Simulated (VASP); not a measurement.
Runs of VASP 6.6.1 on ZrS. The cell holds a slab with vacuum, 8 atoms: a = 3.550 Å, b = 3.550 Å, c = 25.222 Å, α = 90.00°, β = 90.00°, γ = 90.00°. 

```csv
level,U,gap on the mesh (eV),largest force (eV/Å)
PBEsol+U,Zr d U = 4 eV,none,1.15
PBEsol+U,Zr d U = 2 eV,none,(b)
PBEsol+U,Zr d U = 3 eV,none,1.11
PBEsol,-,none,0.95
PBEsol+U,Zr d U = 5 eV,none,(a)
PBEsol+U,Zr d U = 6 eV,none,1.23
PBEsol+U,Zr d U = 8 eV,none,1.29
```

Alike in all rows: task single point; potentials or basis VASP PAW PBE potentials, release 64 (S, Zr_sv); no spin polarisation; cell as given; k mesh 6 × 6 × 1; cutoff (eV) 520; smearing fermi-dirac 0.05 eV.

Question: Fill in the values left out.

Answer: (a) 1.19; (b) 1.06.

Caveats: the PAW data sets were made with another functional, which shifts forces and pressure a little; U without spin polarisation on a metal has little footing (some runs).

A k mesh can miss the band edges, and the runs leave out spin-orbit coupling on Zr.

A gap of «none» marks a metal or a gap under the smearing width.

Wall-clock times with 8 atoms in the input: PBEsol single point, 5.3 min; PBEsol+U single point (6 runs), 4.7 to 6.4 min each. They ran on one MPI rank of Intel Xeon Platinum 8375C (Ice Lake). Launch command: `mpirun -np 1 vasp_std > vasp.out`. This isn't a like-for-like benchmark. The hosts were shared with other jobs, which can slow a run.
